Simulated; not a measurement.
# ZnSe: LAPW beside PAW, part 1 of 2

Aim: solve ZnSe at one geometry with all-electron LAPW, frozen-core PAW and datasets made for this crystal, and see where they agree.

Method: DFT LDA, scalar-relativistic.

**Measured values to compare with.**

“Alloy Disordering Effects on the Thermal Conductivity and Energy Gap Temperature Dependence of Cd1−xZnxSe Ternary Crystals Grown by the Bridgman Method”, 2023, pmc:10253836 reports, for a bulk crystal of ZnSe at 300 K: band gap 2.695 ± 0.003 eV (an exciton energy, a little under the gap).

The runs below are set against these values where they give the same quantity.

## Step 1: The system as given

Symmetry: F-43m, No. 216, cubic system. The conventional cell has a = 5.668 Å, b = 5.668 Å, c = 5.668 Å, α = 90.00°, β = 90.00°, γ = 90.00°. Zn (site symmetry -43m) is surrounded by 4 Se at 2.45 Å. Se (site symmetry -43m) is surrounded by 4 Zn at 2.45 Å.

Structure file:

```cif
data_structure
_symmetry_space_group_name_H-M 'F-43m'
_symmetry_Int_Tables_number 216
_cell_length_a 5.6676
_cell_length_b 5.6676
_cell_length_c 5.6676
_cell_angle_alpha 90.000
_cell_angle_beta 90.000
_cell_angle_gamma 90.000
_cell_volume 182.05
loop_
_atom_site_label
_atom_site_type_symbol
_atom_site_symmetry_multiplicity
_atom_site_Wyckoff_symbol
_atom_site_fract_x
_atom_site_fract_y
_atom_site_fract_z
_atom_site_occupancy
Zn1 Zn 4 a 0.00000 0.00000 0.00000 1
Se1 Se 4 c 0.25000 0.25000 0.25000 1
```

The file gives the conventional cell by its symmetry; the runs use the cell typed in the input.

Structure: COD 9008857, as refined from experiment and not relaxed.

Atoms are numbered in the order of the input: Zn1, Se2.

## Step 2: All-electron LAPW

input.yaml

```yaml
crystal:
  lattice:
    - [0.0, 2.8338, 2.8338]
    - [2.8338, 0.0, 2.8338]
    - [2.8338, 2.8338, 0.0]
  atoms:
    - { symbol: Zn, position: [0.0, 0.0, 0.0] }
    - { symbol: Se, position: [0.75, 0.75, 0.75] }
kpoints:
  mp_grid: { grid: [8, 8, 8] }
  band_path:
    path:
      - [0.0, 0.0, 0.0]
      - [-0.5, -0.5, 0.0]
      - [-0.375, -0.375, 0.25]
      - [-0.375, 0.0, 0.375]
      - [0.0, 0.0, 0.0]
      - [0.0, 0.0, 0.5]
      - [-0.5, -0.25, 0.25]
      - [-0.5, -0.5, 0.0]
    npoints: 14
scf:
  occupations: { method: fermi_dirac, width: 0.03 }
hamiltonian:
  xc: lda
  pseudopotentials: { kind: all_electron, lapw: { basis_error: 0.00025 } }
output:
  forces: true
  stress: true
  eigenvalues: true
  populations: true
  dos: { projected: true, de: 0.2, e_range: [-14, 8] }
```

Started as:

```
> dft run input.yaml --threads 1 --pin off --max-ram 3072MiB --backend cpu --events-out ev --progress --plain --runs-dir out
```

What it wrote:

```text
Zn: projections on atomic orbitals take those of the free atom 1s2 2s2 2p6 3s2 3p6 3d10 4s2, of charge +0.00 (hamiltonian.pseudopotentials.projection_atoms)
Se: projections on atomic orbitals take those of the free atom 1s2 2s2 2p6 3s2 3p6 3d10 4s2 4p4, of charge +0.00 (hamiltonian.pseudopotentials.projection_atoms)
LAPW: plane waves up to 9.754 Å⁻¹, error target 2.5e-4 eV per atom; small_component_spin mean_spin; Zn in spheres of 1.243 Å, 20 of its electrons in bands, Dirac shells []; Se in spheres of 1.211 Å, 24 of its electrons in bands, Dirac shells []
Engine: dft
Pseudopotentials: kind: all_electron
Pseudopotential: Zn, LAPW, valence charge 20, Koelling and Harmon's equation, gaussian nucleus
Pseudopotential: Se, LAPW, valence charge 24, Koelling and Harmon's equation, gaussian nucleus
Functional definition: SPW92
  exchange = slater_x
  correlation = pw_c
Crystal: 2 atoms, lattice volume = 45.513 Å³
Basis set: ecut = 362.47759183754346 eV, 725 PW (Γ), exchange–correlation at level 2
Bands: 27, of which v1, the nominal top of the filled ones, is band 22 counted from 1 (21 counted from 0)
Symmetry: 24 space group operations
Space group: F-43m (ITA 216), of the structure as read, at distance tolerance 3.6e-5 Å
k-points: 29 of 512 (time reversal used)
Non-local potential: Zn, projectors of the file, none
Non-local potential: Se, projectors of the file, none
Initial density: superposition of atomic densities (chi_scale 0.1, normalization cell, long waves kept (reshape's long-wave potential 0.00 eV rms))
Initial wavefunctions: plane waves of lowest kinetic energy (no species holds an atomic orbital)
Functional: x = slater, c = lda
iter 1 solved again at ethr=1.46e-3 eV; its pass at ethr=1.00e-1 eV (dr2=6.44e-1 eV) is discarded
SCF iter   1: F=—  HF=-114841.942533 eV  |F-HF|=—  |Δ(HF+E_count)|=         —  Δρ=2.97e-2  dr2=6.45e-1  ethr=1.46e-3  ⟨swp⟩=2.0  Hψ=4940  notcnv=0
preconditioner: auto → none  [insulator: Δε(μ)=1.352 eV  Ē_g=12.145 eV  σ=0.030 eV  W_gap=1.00  n_scr=14 (ndim 8)  ℏωp=23.4 eV  f_vac=0.193  D(μ)=0.00/eV (n_scr^D=0)  ε∞_Penn≈4.7]
iter 2 solved again at ethr=7.18e-5 eV; its pass at ethr=1.46e-3 eV (dr2=3.16e-2 eV) is discarded
SCF iter   2: F=—  HF=-114841.725837 eV  |F-HF|=—  |Δ(HF+E_count)|=   2.17e-1  Δρ=9.33e-3  dr2=3.16e-2  ethr=7.18e-5  ⟨swp⟩=2.0  Hψ=4102  notcnv=0
SCF iter   3: F=—  HF=-114841.642427 eV  |F-HF|=—  |Δ(HF+E_count)|=   8.34e-2  Δρ=6.18e-3  dr2=1.38e-2  ethr=7.18e-5  ⟨swp⟩=3.0  Hψ=2555  notcnv=0
SCF iter   4: F=—  HF=-114841.633459 eV  |F-HF|=—  |Δ(HF+E_count)|=         —  Δρ=2.64e-3  dr2=2.56e-3  ethr=3.13e-5  ⟨swp⟩=2.0  Hψ=2255  notcnv=0
the basis was enlarged: its passes take 209.3 KiB over the memory plan, 1 of 1 planned eigensolver slots
SCF iter   5: F=—  HF=-114841.632748 eV  |F-HF|=—  |Δ(HF+E_count)|=   7.12e-4  Δρ=4.52e-4  dr2=5.21e-5  ethr=5.82e-6  ⟨swp⟩=2.0  Hψ=2230  notcnv=0
SCF iter   6: F=—  HF=-114841.632721 eV  |F-HF|=—  |Δ(HF+E_count)|=   2.69e-5  Δρ=5.85e-5  dr2=8.57e-7  ethr=1.18e-7  ⟨swp⟩=2.0  Hψ=2230  notcnv=0
SCF iter   7: F=-114841.632721 eV  HF=-114841.632721 eV  |F-HF|=2.86e-8  |Δ(HF+E_count)|=   1.32e-7  Δρ=5.75e-6  dr2=9.49e-9  ethr=1.95e-9  ⟨swp⟩=2.0  Hψ=2230  notcnv=0
SCF 1 converged in 7 iterations: F = -114841.632721 eV  dr2 = 9.49e-9
NSCF: frozen V_eff on 99 k-points
SCF converged after 7 iterations
Free energy (F): -114841.632721 eV
Harris-Foulkes:  -114841.632721 eV  (|F-HF|=2.86e-8)
Internal energy: -114841.632721 eV  (E = F + TS)
E sigma→0 (E₀):  -114841.632721 eV
Fermi energy:    8.259294 eV
--- Per-component energies (eV) ---
  E_band       = -2247.592712
  E_kinetic    = 117258.098683
  E_xc         = -4184.917203
  E_electrostatic = -227914.814201  (all electrons and nuclei)
  E_smearing   = -0.000000  (= −TS)
  E_closure    = 0.000000  (closes the sum)
  E_atoms      = -114834.286494  (free atoms, spherical and without spin; not in F)
  Σ components = -114841.632721   (vs F -114841.632721, Δ=0.00e0)
  Basis errors (estimates in eV, not in F): energy 1.0e-4 per atom: plane waves 9.6e-5 (5.7e-5 summed), levels above the bands 2.6e-144, relativity 3.0e-9, radial functions 8.3e-6, core shells 1.1e-10; eigenvalues (radial functions only) 2.5e-7; not estimated: angular momenta, meshes, grids; target (lapw.basis_error) 2.5e-4; muffin-tin radii Zn 1.243 Å, Se 1.211 Å
--- Forces (eV/Å), atoms counted from 1 ---
  atom   1  Zn     0.00000000    -0.00000000     0.00000000
  atom   2  Se    -0.00000000     0.00000000    -0.00000000
  max |Σ_I F_I| component: 4.63e-18 eV/Å
--- Stress (GPa, compression-positive) ---
       -3.376864       0.000000      -0.000000
        0.000000      -3.376864       0.000000
       -0.000000       0.000000      -3.376864
  P = ⅓ Tr σ = -3.3769 GPa (-33.769 kbar)
--- Band table (eV; the first three rows and the last of 29) ---
  k-point 0: bands = ["-198.4868", "-138.5234", "-138.5234", "-138.5234", "-116.7019", "-71.3350", "-71.3350", "-71.3350", "-39.2830", "-39.2830", "-39.2830", "-39.2783", "-39.2783", "-5.5940", "1.0700", "1.0700", "1.0700", "1.4305", "1.4305", "7.7263", "7.7263", "7.7263", "8.7582", "13.4435", "13.4435", "13.4435", "17.3627"]
  k-point 1: bands = ["-198.4868", "-138.5234", "-138.5234", "-138.5234", "-116.7019", "-71.3350", "-71.3350", "-71.3350", "-39.2830", "-39.2829", "-39.2829", "-39.2783", "-39.2783", "-5.4933", "1.0769", "1.0856", "1.0856", "1.4291", "1.4291", "6.3432", "7.5729", "7.5729", "9.8061", "13.3535", "13.6977", "13.6977", "18.2543"]
  k-point 2: bands = ["-198.4868", "-138.5234", "-138.5234", "-138.5234", "-116.7019", "-71.3350", "-71.3350", "-71.3350", "-39.2830", "-39.2829", "-39.2829", "-39.2783", "-39.2783", "-5.2317", "1.1198", "1.1198", "1.1325", "1.4305", "1.4305", "4.6097", "7.2459", "7.2459", "10.2847", "14.0766", "14.0766", "14.1285", "18.1288"]
  k-point 28: bands = ["-198.4868", "-138.5234", "-138.5234", "-138.5234", "-116.7019", "-71.3350", "-71.3350", "-71.3350", "-39.2829", "-39.2829", "-39.2826", "-39.2783", "-39.2782", "-4.5321", "1.1860", "1.2706", "1.4005", "1.4006", "1.7312", "2.9797", "4.9287", "5.0324", "13.0735", "13.1709", "14.5358", "15.2930", "19.2426"]
--- Löwdin populations: 2 sites ---
  site symbol       q [e]
     0     Zn     28.7943
     1     Se     34.9880
  spilling = 0.003402 (of n_electrons = 64.000000)
```

Run time: 16 s. Hardware: 1 thread of Intel Xeon 6975P-C (Granite Rapids), shared host; peak memory 0.37 GiB.

Result: pressure -3.38 GPa; gap 1.03 eV, direct at Γ.

Levels at the path's labelled points, in eV from the valence-band top:

```csv
point,band 19,band 20,band 21,band 22,band 23,band 24,band 25
Γ,-6.30,0.00,0.00,0.00,1.03,5.72,5.72
X,-6.12,-4.82,-2.20,-2.20,2.81,3.33,10.50
U,-6.03,-4.78,-3.13,-1.80,3.43,5.47,8.88
K,-6.03,-4.78,-3.13,-1.80,3.43,5.47,8.88
Γ,-6.30,0.00,0.00,0.00,1.03,5.72,5.72
L,-6.14,-5.29,-0.87,-0.87,2.35,6.30,6.30
W,-6.00,-4.75,-2.80,-2.69,5.35,5.44,6.81
X,-6.12,-4.82,-2.20,-2.20,2.81,3.33,10.50
```

States per cell, counted by energy window (eV from the valence-band top, on a grid of 0.20 eV):

```
from  to  total  Zn 3d  Se 4p  Zn 4s
 -10  -9   0.00   0.00   0.00   0.00
  -9  -8   0.00   0.00   0.00   0.00
  -8  -7   0.00   0.00   0.00   0.00
  -7  -6  10.00   9.51   0.38   0.07
  -6  -5   0.07   0.00   0.05   0.02
  -5  -4   1.41   0.13   0.81   0.40
  -4  -3   0.39   0.04   0.24   0.07
  -3  -2   1.57   0.09   1.34   0.05
  -2  -1   1.87   0.10   1.65   0.03
  -1   0   0.69   0.04   0.62   0.00
   0   1   0.00   0.00   0.00   0.00
   1   2   0.01   0.00   0.00   0.01
   2   3   0.23   0.00   0.05   0.11
   3   4   1.43   0.00   0.29   0.47
   4   5   0.89   0.00   0.17   0.23
   5   6   1.37   0.00   0.14   0.15
```

(Continued in part 2 of 2.)
